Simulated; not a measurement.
# MgSe (Fm-3m): further runs, part 2 of 2

### Step 3. Band structure, r2SCANh

The input, input:

```
crystal:
  lattice:
    - [0.0, 2.7255, 2.7255]
    - [2.7255, 0.0, 2.7255]
    - [2.7255, 2.7255, 0.0]
  atoms:
    - { symbol: Se, position: [0.5, 0.5, 0.5] }
    - { symbol: Mg, position: [0.0, 0.0, 0.0] }
hamiltonian:
  xc: r2scanh
  pseudopotentials: { kind: paw }
kpoints:
  mp_grid: { grid: [4, 4, 4] }
  band_path:
    path:
      - [[0.0, 0.0, 0.0], [0.5, 0.0, 0.5], [0.5, 0.25, 0.75], [0.375, 0.375, 0.75], [0.0, 0.0, 0.0], [0.5, 0.5, 0.5], [0.625, 0.25, 0.625], [0.5, 0.25, 0.75], [0.5, 0.5, 0.5], [0.375, 0.375, 0.75]]
      - [[0.625, 0.25, 0.625], [0.5, 0.0, 0.5]]
    npoints: 4
scf:
  occupations: { method: fermi_dirac, width: 0.05 }
  n_extra_bands: 6
output:
  forces: true
  stress: true
  eigenvalues: true
  fatbands: false
```

Potentials or basis: built-in PAW.

The program printed:

```text
Warning: output.stress: scf.convergence.dr2_threshold = 1e-7 eV (the SCF's general default) is looser than the 2e-10 eV advised for a printed stress (1e-10 eV for each atom of the cell: 2). What an SCF threshold leaves in a stress goes as its square root, and in the free energy as the threshold itself, and one threshold admits the most on a small cell: of the crystals measured, under no hybrid functional and no lock of the moments, on runs that ended without the residual-converged pass, on stresses that held no estimate of that error, the worst erred by over 100 MPa in a component at 1e-7 eV an atom and by under 5 at 1e-10. Set scf.convergence.dr2_threshold to 2e-10 eV or tighter. The threshold is an SCF's pass mark: one that does not reach it within its budget of iterations ends unconverged, or closes short of it on a stop that the run arms, and scf.convergence.dr2_threshold's page says what that costs each kind of run
Warning: output.stress: scf.exx.energy_threshold = 1e-6 eV is looser than the 2e-8 eV advised for a stress under a hybrid functional (1e-8 eV for each atom of the cell: 2). Every SCF of the exchange loop can meet its threshold on dr2 while the loop round them stops early: no threshold on dr2 bounds what that leaves in the stress. Set scf.exx.energy_threshold to 2e-8 eV or tighter. The threshold is the loop's pass mark: a loop that does not reach it within its budget of cycles ends unconverged, and scf.exx.energy_threshold's page has the law
scf.n_extra_bands = 6 over 13 filled bands (N_el = 26.0): the run solves 19 bands
GPUs: using 1 of 1 available (devices: 1).
Engine: dft, x86_64-unknown-linux-gnu
Pseudopotentials: kind: paw
Pseudopotential: Se, paw, valence charge 16, recommended cutoff 500 eV (meta_gga), Se.paw
Pseudopotential: Mg, paw, valence charge 10, recommended cutoff 500 eV (meta_gga), Mg.paw
Functional definition: r2SCANh
  parameter a = 0.1
  parameter k0 = 0.174
  parameter k1 = 0.065
  parameter a1 = 4.9479
  exchange = (1 - a)*r2scan_x(k0 = k0, k1 = k1, a1 = a1) + a*exact_x
  correlation = r2scan_c
device memory: the entry about to start is reckoned to put 0.9 GiB on a device that reports 50.1 GiB free (of which the cap on the GPU budget leaves the run 18.0 GiB)
GPU FFT provider: cuFFT
GPU libraries: cuBLAS 13.8.2, cuFFT 12.4.0, cuSOLVER 12.3.4
Crystal: 2 atoms, lattice volume = 40.492 Å³
Basis set: ecut = 500 eV, 965 PW (Γ), exchange–correlation on 120×120×120 points (64 copies of the dense FFT grid, shifted against one another)
Bands: 19, of which v1, the nominal top of the filled ones, is band 13 counted from 1 (12 counted from 0)
Symmetry: 48 space group operations
Space group: Fm-3m (ITA 225), of the structure as read, at distance tolerance 3.4e-5 Å
k-points: 8 of 64
Non-local potential: Se, projectors of the file, l = 0: 2, l = 1: 2, l = 2: 3, l = 3: 1
Non-local potential: Mg, projectors of the file, l = 0: 3, l = 1: 2, l = 2: 1
PAW form: soft (Blöchl's): semilocal exchange-correlation on the pseudo side does not see the compensation charge
PAW frozen core: Se, regenerated for the run's functional, and the local potential with it (the file was generated under x = pbe(κ = 0.804, μ = 0.2195149727645171), c = pbe(β = 0.06672455060314922))
PAW frozen core: Mg, regenerated for the run's functional, and the local potential with it (the file was generated under x = pbe(κ = 0.804, μ = 0.2195149727645171), c = pbe(β = 0.06672455060314922))
PAW one-centre angular grid: Se, 590 points (default); XC on 160 Gauss nodes
PAW one-centre angular grid: Mg, 302 points (default); XC on 224 Gauss nodes
Initial density: superposition of atomic densities (neutral atoms: chi_scale 0, normalization atom), corrected by the library's trained network
Initial wavefunctions: pseudopotential atomic-orbital guess
GPU buffer pool allocated for 27000 grid points (all kernels)
GPU transforms: local potential and band sums: pruned to the plane-wave sphere, on 30×30×30
Functional: x = r2scan, c = r2scan; τ floored in thin density (d = 2e-4 eV/Å³), warm-up for x = 0.9 r2scan + 0.1 exact, c = r2scan; τ floored in thin density (d = 2e-4 eV/Å³)
SCF iter   1: F=—  HF=-7407.355732 eV  |F-HF|=—  |Δ(HF+E_count)|=         —  Δρ=7.07e-3  dr2=1.80e-2  dr2_τ=8.47e-3  ethr=1.77e-3  ⟨swp⟩=10.6  Hψ=715  notcnv=0
preconditioner: auto → none  [insulator: Δε(μ)=2.480 eV  Ē_g=13.947 eV  σ=0.050 eV  W_gap=1.00  n_scr=14 (ndim 8)  ℏωp=16.5 eV  f_vac=0.000  D(μ)=0.00/eV (n_scr^D=0)]
SCF iter   2: F=—  HF=-7407.397884 eV  |F-HF|=—  |Δ(HF+E_count)|=   4.22e-2  Δρ=2.69e-3  dr2=2.26e-3  dr2_τ=1.05e-4  ethr=6.92e-5  ⟨swp⟩=4.6  Hψ=432  notcnv=0  defer=2
[... 19 lines left out ...]
SCF iter   5: F=-7407.074491 eV  HF=-7407.074491 eV  |F-HF|=2.24e-8  |Δ(HF+E_count)|=   2.16e-7  Δρ=1.67e-5  dr2=6.06e-8  dr2_τ=2.56e-9  ethr=4.46e-9  ⟨swp⟩=3.0  Hψ=383  notcnv=0
SCF 2 converged in 5 iterations: F = -7407.074491 eV  dr2 = 6.06e-8
hybrid outer 1: dexx = +1.205e-4 eV, tail = 8.46e-7 eV
GPU FFT provider: cuFFT
GPU libraries: cuBLAS 13.8.2, cuFFT 12.4.0, cuSOLVER 12.3.4
GPU buffer pool allocated for 27000 grid points (all kernels)
GPU transforms: local potential and band sums: pruned to the plane-wave sphere, on 30×30×30
Exchange kernel: α = 0.1000, full range, Wigner–Seitz truncation, v(0) = 6540.5031 eV·Å³, q-mesh 4×4×4, nearest image of the exchange supercell L = 15.42 Å, pair-density grid 15×15×15, without the augmentation charges, whose exchange is taken in its separable form by FFT convolution over the k-point mesh (sized by the pseudopotential files, 24×24×24 at the most), smooth part of the exact exchange by density-matrix convolution in up to 1.18 GiB of GPU memory as planned if the GPU has room (build and FFT work areas not counted)
Frozen-core exchange: fock
SCF iter   1: F=—  HF=-7407.074494 eV  |F-HF|=—  |Δ(HF+E_count)|=         —  Δρ=2.35e-5  dr2=8.74e-8  dr2_τ=6.37e-9  ethr=1.63e-8  ⟨swp⟩=4.8  Hψ=329  notcnv=0
preconditioner: auto → none  [insulator: Δε(μ)=3.014 eV  Ē_g=14.667 eV  σ=0.050 eV  W_gap=1.00  n_scr=14 (ndim 8)  ℏωp=16.5 eV  f_vac=0.000  D(μ)=0.00/eV (n_scr^D=0)]
SCF iter   2: F=—  HF=-7407.074494 eV  |F-HF|=—  |Δ(HF+E_count)|=   3.97e-8  Δρ=7.38e-6  dr2=1.50e-8  dr2_τ=4.22e-10  ethr=3.31e-10  ⟨swp⟩=4.0  Hψ=354  notcnv=0
SCF iter   3: F=—  HF=-7407.074494 eV  |F-HF|=—  |Δ(HF+E_count)|=   6.69e-9  Δρ=4.64e-6  dr2=1.09e-8  dr2_τ=2.75e-10  ethr=5.21e-11  ⟨swp⟩=3.5  Hψ=348  notcnv=0
SCF iter   4: F=-7407.074494 eV  HF=-7407.074494 eV  |F-HF|=1.44e-9  |Δ(HF+E_count)|=  8.68e-10  Δρ=2.08e-6  dr2=2.49e-9  dr2_τ=2.06e-11  ethr=4.08e-11  ⟨swp⟩=2.4  Hψ=264  notcnv=0
SCF 3 converged in 4 iterations: F = -7407.074494 eV  dr2 = 2.49e-9
  Residual-converged pass: ⟨swp⟩=3.0  Hψ=282  notcnv=0  max |occ|·‖R‖ = 2.4e-6 eV (tolerance 2.4e-6 eV)  dr2=2.43e-9  dr2_τ=2.19e-11  dr2_onsite=1.33e-9  max |Δocc| = 8.9e-23
hybrid outer 2: dexx = +4.248e-9 eV, tail = 7.76e-9 eV, Δε = 6.44e-4 eV (about 1.14e-4 eV left of the loop's levels)
device memory: the entry about to start is reckoned to put 0.5 GiB on a device that reports 50.0 GiB free (of which the cap on the GPU budget leaves the run 18.0 GiB)
NSCF: frozen V_eff on 42 k-points, pencils in batches of 32, up to order 84
hybrid SCF converged: 2 outer / 9 inner (+3 warm-up), last move |dexx| = 4.25e-9 eV, tail = 7.76e-9 eV
Stability not checked: this state was not tested for a lower state beside it, because the functional holds exact exchange (a hybrid, or Hartree-Fock), whose exchange loop this test does not read (fock_operator; see scf.lower_state_search)
Free energy (F): -7407.074494 eV
Frozen-core exchange: fock
Harris-Foulkes:  -7407.074494 eV  (|F-HF|=1.44e-9)
Internal energy: -7407.074494 eV  (E = F + TS)
E sigma→0 (E₀):  -7407.074494 eV
Fermi energy:    8.705490 eV
--- Per-component energies (eV) ---
  E_band       = -761.478904
  E_kinetic    = 197.266303
  E_local      = -3826.594522  (includes V_loc(G=0)·N_el)
  E_nonlocal   = -501.393033
  E_hartree    = 1689.802643
  E_xc         = -115.960769
  E_vxc        = -133.473823  (∫ρ·V_xc dr)
  E_exx        = -52.353508  (= α·E_x^exact, valence–valence)
  E_paw        = -2179.387713  (= ΣΔE_a)
  E_vpaw       = 221.300585  (= ΣTr[D̂ρ^β])
  E_aug_tail   = -0.000210  (compensation charges beyond the density's cutoff)
  E_vtau       = 6.516905  (kinetic-family band-sum trace: ∫τ·v_τ [+ j·A + Jᵃ·Aᵃ] dr)
  E_ewald      = -2616.457878
  E_core_change = -1.995807  (= ΣΔE_core)
  E_smearing   = -0.000000  (= −TS)
  E_closure    = -0.000000  (closes the sum)
  Σ components = -7407.074494   (vs F -7407.074494, Δ=0.00e0)
--- Forces (eV/Å), atoms counted from 1 ---
  atom   1  Se    -0.00000000     0.00000000    -0.00000000
  atom   2  Mg     0.00000000     0.00000000     0.00000000
  max |Σ_I F_I| component: 4.73e-30 eV/Å
--- Stress (GPa, compression-positive) ---
        0.867723      -0.000000       0.000000
       -0.000000       0.867723      -0.000000
        0.000000       0.000000       0.867723
  P = ⅓ Tr σ = 0.8677 GPa (8.677 kbar)
--- Band table (eV; the first three rows and the last of 8) ---
  k-point 0: bands = ["-72.7530", "-41.0288", "-41.0288", "-41.0218", "-41.0218", "-41.0218", "-37.3262", "-37.3262", "-37.3262", "-6.6302", "7.1985", "7.1985", "7.1985", "11.2537", "15.8216", "15.8216", "15.8216", "18.4630", "18.4630"]
  k-point 1: bands = ["-72.7529", "-41.0289", "-41.0289", "-41.0216", "-41.0216", "-41.0216", "-37.3281", "-37.3262", "-37.3262", "-6.1002", "4.1215", "6.8545", "6.8545", "12.6420", "15.5380", "15.5380", "16.4191", "18.1546", "18.1546"]
  k-point 2: bands = ["-72.7529", "-41.0290", "-41.0290", "-41.0215", "-41.0214", "-41.0214", "-37.3300", "-37.3262", "-37.3262", "-5.4138", "2.0258", "6.5649", "6.5649", "12.2600", "14.5319", "14.5319", "17.5559", "20.3731", "22.8378"]
  k-point 7: bands = ["-72.7528", "-41.0288", "-41.0287", "-41.0215", "-41.0215", "-41.0210", "-37.3287", "-37.3287", "-37.3274", "-5.0267", "3.7139", "3.7139", "4.6085", "12.9803", "15.5821", "16.0575", "16.0575", "22.1819", "22.1819"]
```

Run time: 15 s. Hardware: 1 × NVIDIA H100 80GB HBM3 with 2 threads of AMD EPYC 7R13 (Zen 3), shared host; peak memory 1.6 GiB.

Results:

```
Free energy             : -7407.0745 eV
Pressure                : 0.9 GPa
Band gap on the k mesh  : 3.01 eV, indirect (least direct gap 4.06 eV)
Band gap along the path : 3.01 eV, indirect (least direct gap 4.06 eV)
```

Levels at the corners of the path, in eV from the valence-band top:
```
point  band 9  band 10  band 11  band 12  band 13  band 14  band 15  band 16  band 17  band 18
    Γ  -44.52   -13.83     0.00     0.00     0.00     4.06     8.62     8.62     8.62    11.26
    X  -44.53   -12.26    -4.50    -1.89    -1.89     3.01     5.04    13.56    14.03    14.03
    W  -44.53   -12.23    -3.48    -3.48    -2.59     5.78     8.38     8.86     8.86    14.98
    K  -44.53   -12.27    -3.97    -3.46    -1.52     4.25     7.51    10.38    11.37    12.15
    Γ  -44.52   -13.83     0.00     0.00     0.00     4.06     8.62     8.62     8.62    11.26
    L  -44.52   -12.61    -5.17    -0.63    -0.63     5.06     7.33     7.33    10.36    13.17
    U  -44.53   -12.27    -3.97    -3.46    -1.52     4.25     7.51    10.38    11.37    12.15
    W  -44.53   -12.23    -3.48    -3.48    -2.59     5.78     8.38     8.86     8.86    14.98
    L  -44.52   -12.61    -5.17    -0.63    -0.63     5.06     7.33     7.33    10.36    13.17
    K  -44.53   -12.27    -3.97    -3.46    -1.52     4.25     7.51    10.38    11.37    12.15
    U  -44.53   -12.27    -3.97    -3.46    -1.52     4.25     7.51    10.38    11.37    12.15
    X  -44.53   -12.26    -4.50    -1.89    -1.89     3.01     5.04    13.56    14.03    14.03
```

Caveat: the k mesh is coarse (spacing up to 0.50 Å⁻¹), so the values aren't converged, least of all with exact exchange; the PAW data sets come from PBE, with cores solved anew for the run's functional, which leaves a small shift of forces and pressure; the thresholds are loose for stress.

### Step 4. Band structure, r2SCAN50

Changes to input since step 3:

```diff
@@ -9,3 +9,3 @@
 hamiltonian:
-  xc: r2scanh
+  xc: r2scan50
   pseudopotentials: { kind: paw }
```

Run time: 20 s. Hardware: 1 × NVIDIA H100 80GB HBM3 with 2 threads of AMD EPYC 7R13 (Zen 3), shared host; peak memory 1.6 GiB.

It converged, with:

```
Free energy             : -7405.8496 eV
Pressure                : -0.3 GPa
Band gap on the k mesh  : 5.21 eV, indirect (least direct gap 6.28 eV)
Band gap along the path : 5.21 eV, indirect (least direct gap 6.28 eV)
```

Levels at the corners of the path, in eV from the valence-band top:
```csv
point,band 9,band 10,band 11,band 12,band 13,band 14,band 15,band 16,band 17,band 18
Γ,-49.13,-15.58,0.00,0.00,0.00,6.28,11.08,11.08,11.08,14.06
X,-49.14,-13.76,-5.16,-2.15,-2.15,5.21,7.20,16.33,16.86,16.86
W,-49.13,-13.72,-3.98,-3.98,-2.87,8.21,10.95,11.32,11.32,17.81
K,-49.13,-13.77,-4.55,-3.91,-1.72,6.50,9.93,13.13,14.03,14.87
Γ,-49.13,-15.58,0.00,0.00,0.00,6.28,11.08,11.08,11.08,14.06
L,-49.13,-14.17,-5.92,-0.71,-0.71,7.26,9.81,9.81,13.06,15.85
U,-49.13,-13.77,-4.55,-3.91,-1.72,6.50,9.93,13.13,14.03,14.87
W,-49.13,-13.72,-3.98,-3.98,-2.87,8.21,10.95,11.32,11.32,17.81
L,-49.13,-14.17,-5.92,-0.71,-0.71,7.26,9.81,9.81,13.06,15.85
K,-49.13,-13.77,-4.55,-3.91,-1.72,6.50,9.93,13.13,14.03,14.87
U,-49.13,-13.77,-4.55,-3.91,-1.72,6.50,9.93,13.13,14.03,14.87
X,-49.14,-13.76,-5.16,-2.15,-2.15,5.21,7.20,16.33,16.86,16.86
```

Caveat: the k mesh is coarse (spacing up to 0.50 Å⁻¹), so the values aren't converged, least of all with exact exchange; the PAW data sets come from PBE, with cores solved anew for the run's functional, which leaves a small shift of forces and pressure; the thresholds are loose for stress.

### Step 5. Band structure, HF

Changes to input since step 4:

```diff
@@ -9,3 +9,3 @@
 hamiltonian:
-  xc: r2scan50
+  xc: hf
   pseudopotentials: { kind: paw }
```

Potentials or basis: built-in PAW.

The program printed:

```text
Warning: output.stress: scf.convergence.dr2_threshold = 1e-7 eV (the SCF's general default) is looser than the 2e-10 eV advised for a printed stress (1e-10 eV for each atom of the cell: 2). What an SCF threshold leaves in a stress goes as its square root, and in the free energy as the threshold itself, and one threshold admits the most on a small cell: of the crystals measured, under no hybrid functional and no lock of the moments, on runs that ended without the residual-converged pass, on stresses that held no estimate of that error, the worst erred by over 100 MPa in a component at 1e-7 eV an atom and by under 5 at 1e-10. Set scf.convergence.dr2_threshold to 2e-10 eV or tighter. The threshold is an SCF's pass mark: one that does not reach it within its budget of iterations ends unconverged, or closes short of it on a stop that the run arms, and scf.convergence.dr2_threshold's page says what that costs each kind of run
Warning: output.stress: scf.exx.energy_threshold = 1e-6 eV is looser than the 2e-8 eV advised for a stress under a hybrid functional (1e-8 eV for each atom of the cell: 2). Every SCF of the exchange loop can meet its threshold on dr2 while the loop round them stops early: no threshold on dr2 bounds what that leaves in the stress. Set scf.exx.energy_threshold to 2e-8 eV or tighter. The threshold is the loop's pass mark: a loop that does not reach it within its budget of cycles ends unconverged, and scf.exx.energy_threshold's page has the law
scf.n_extra_bands = 6 over 13 filled bands (N_el = 26.0): the run solves 19 bands
GPUs: using 1 of 1 available (devices: 1).
[... 130 lines left out ...]
  k-point 0: bands = ["-90.3574", "-55.1946", "-55.1946", "-55.1929", "-55.1929", "-55.1929", "-49.7785", "-49.7785", "-49.7785", "-12.5768", "5.1408", "5.1408", "5.1408", "15.4437", "19.9761", "19.9761", "19.9761", "23.1305", "23.1305"]
  k-point 1: bands = ["-90.3572", "-55.1946", "-55.1946", "-55.1929", "-55.1929", "-55.1927", "-49.7812", "-49.7784", "-49.7784", "-11.8673", "1.3938", "4.7172", "4.7172", "16.7008", "19.8120", "19.8120", "20.9998", "22.7329", "22.7329"]
  k-point 2: bands = ["-90.3571", "-55.1946", "-55.1946", "-55.1928", "-55.1928", "-55.1925", "-49.7840", "-49.7783", "-49.7783", "-10.9299", "-1.4549", "4.3361", "4.3361", "16.1450", "18.6797", "18.6797", "22.4434", "25.4276", "27.7915"]
  k-point 7: bands = ["-90.3568", "-55.1944", "-55.1942", "-55.1927", "-55.1927", "-55.1926", "-49.7826", "-49.7826", "-49.7801", "-10.3933", "0.7288", "0.7288", "2.0539", "17.0067", "20.0783", "20.3168", "20.3168", "27.4682", "27.4682"]
```

Wall time 16 s (1 × NVIDIA H100 80GB HBM3 with 2 threads of AMD EPYC 7R13 (Zen 3), shared host); peak memory 1.5 GiB.

What came out:

- Free energy: -7346.4136 eV
- Pressure: 5.0 GPa
- Band gap on the k mesh: 8.73 eV, indirect (least direct gap 10.30 eV)
- Band gap along the path: 8.73 eV, indirect (least direct gap 10.30 eV)

Levels at the corners of the path, in eV from the valence-band top:
```csv
point,band 11,band 12,band 13,band 14,band 15,band 16
Γ,0.00,0.00,0.00,10.30,14.84,14.84
X,-5.77,-2.41,-2.41,8.73,10.73,20.85
W,-4.41,-4.41,-3.09,11.87,14.94,15.18
K,-5.07,-4.30,-1.92,10.08,13.69,17.19
Γ,0.00,0.00,0.00,10.30,14.84,14.84
L,-6.60,-0.80,-0.80,11.00,13.54,13.54
U,-5.07,-4.30,-1.92,10.08,13.69,17.19
W,-4.41,-4.41,-3.09,11.87,14.94,15.18
L,-6.60,-0.80,-0.80,11.00,13.54,13.54
K,-5.07,-4.30,-1.92,10.08,13.69,17.19
U,-5.07,-4.30,-1.92,10.08,13.69,17.19
X,-5.77,-2.41,-2.41,8.73,10.73,20.85
```

Caveat: the k mesh is coarse (spacing up to 0.50 Å⁻¹), so the values aren't converged, least of all with exact exchange; the PAW data sets come from PBE, with cores solved anew for the run's functional, which leaves a small shift of forces and pressure; the thresholds are loose for stress.

### Step 6. Summary

| level | cutoff (eV) | gap on the mesh (eV) | pressure (GPa) |
| --- | --- | --- | --- |
| r2SCAN0 | 500 | 3.83 | 0.4 |
| r2SCANh | 500 | 3.01 | 0.9 |
| r2SCAN50 | 500 | 5.21 | -0.3 |
| HF | 420 | 8.73 | 5.0 |

Alike in all rows: task band structure; potentials or basis built-in PAW; no spin polarisation; cell as given; k mesh 4 × 4 × 4; smearing fermi-dirac 0.05 eV; the mesh is coarse, so values aren't converged.

Caveats: all runs use coarse meshes; the PAW data sets come from PBE, with cores solved anew for the run's functional, which leaves a small shift of forces and pressure; the thresholds are loose for stress.

Absolute energies hang on the potentials; compare differences alone.
